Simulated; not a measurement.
**Sn2Pt, relaxation**

The command:

```bash
dft run input.yaml --threads 2 --pin off --max-ram 3584MiB --backend cpu --events-out ev --progress --plain --runs-dir out
```

The input file (plane waves):

```yaml
crystal:
  lattice:
    - [0.0, 3.225921, 3.225921]
    - [3.225921, 0.0, 3.225921]
    - [3.225921, 3.225921, 0.0]
  atoms:
    - { symbol: Pt, position: [0.0, 0.0, 0.0] }
    - { symbol: Sn, position: [0.25, 0.25, 0.25] }
    - { symbol: Sn, position: [0.75, 0.75, 0.75] }
  symmetry: { tolerance: 0.0003 }
kpoints:
  mp_grid: { grid: [9, 9, 9], shift: [0, 0, 0] }
magnetization:
  spin_polarized: false
scf:
  occupations: { method: fermi_dirac }
  lower_state_search: "off"
hamiltonian:
  pseudopotentials: { kind: paw }
  xc: pbe
basis:
  ecutwfc: 420
  fft_grid_basis: typed
relax:
  max_steps: 60
  cell: { p_target: 0.0 }
  f_tol: 0.03
output:
  forces: true
  stress: true
  eigenvalues: true
  bader: true
  populations: true
  elf: true
  write_potential: true
  volumetric_format: npy
  dos:
    e_range: [-12, 8]
    de: 0.05
    projected: { site_lists: { Pt: [Pt], Sn: [Sn] } }
checkpoint:
  read: saved_state
```

Origin of the cell: a database entry, scaled a little.

The smearing width isn't typed, so it takes its default of 0.1 eV.

The saved state is a converged single point of the same cell.

Steps («new basis» is an SCF on plane waves selected anew at the same cell):

```json
{"step": "1", "ΔF (meV/atom)": "0.0", "max force component (eV/Å)": "0.000", "P (GPa)": "4.85", "volume (Å³)": "67.14", "SCF iterations": "5", "step was": "accepted"}
{"step": "2", "ΔF (meV/atom)": "11.6", "max force component (eV/Å)": "0.000", "P (GPa)": "-4.97", "volume (Å³)": "75.19", "SCF iterations": "6", "step was": "rejected"}
{"step": "3", "ΔF (meV/atom)": "-15.0", "max force component (eV/Å)": "0.000", "P (GPa)": "-0.57", "volume (Å³)": "70.89", "SCF iterations": "8", "step was": "accepted"}
{"step": "4", "ΔF (meV/atom)": "-15.3", "max force component (eV/Å)": "0.000", "P (GPa)": "-0.06", "volume (Å³)": "70.47", "SCF iterations": "4", "step was": "accepted"}
{"step": "5", "ΔF (meV/atom)": "-15.3", "max force component (eV/Å)": "0.000", "P (GPa)": "0.00", "volume (Å³)": "70.43", "SCF iterations": "4", "step was": "accepted"}
{"step": "6", "ΔF (meV/atom)": "-15.8", "max force component (eV/Å)": "0.000", "P (GPa)": "-0.01", "volume (Å³)": "70.43", "SCF iterations": "5", "step was": "new basis"}
```

The starting structure.

Space group Fm-3m (No. 225); the run's cell has a = 4.562 Å, b = 4.562 Å, c = 4.562 Å, α = 60.00°, β = 60.00°, γ = 60.00°. Shortest distances: Pt–Sn 2.79 Å, Sn–Sn 3.23 Å.

The relaxed structure.

Space group Fm-3m (No. 225); the run's cell has a = 4.635 Å, b = 4.635 Å, c = 4.635 Å, α = 60.00°, β = 60.00°, γ = 60.00°. Shortest distances: Pt–Sn 2.84 Å, Sn–Sn 3.28 Å.

```yaml
crystal:
  lattice:
    - [0.00000, 3.27778, 3.27778]
    - [3.27778, 0.00000, 3.27778]
    - [3.27778, 3.27778, 0.00000]
  atoms:
    - { symbol: Pt, position: [0.00000, 0.00000, 0.00000] }
    - { symbol: Sn, position: [0.25000, 0.25000, 0.25000] }
    - { symbol: Sn, position: [0.75000, 0.75000, 0.75000] }
```

```
Free energy lowered by  : 15.8 meV/atom
Volume change           : 4.90 %
Final pressure          : -0.01 GPa
Relaxation steps listed : 6
Gap on the mesh         : none (metal)
```

Caveats: no moments, though an odd count or open d shells may carry them; no spin-orbit coupling, though heavy elements are present; the relaxation held the start's symmetry, so the end may be a saddle point.

It ran for 18 s on 2 threads of Arm Neoverse V2, on a shared host, peak memory 0.39 GiB, from a saved density.
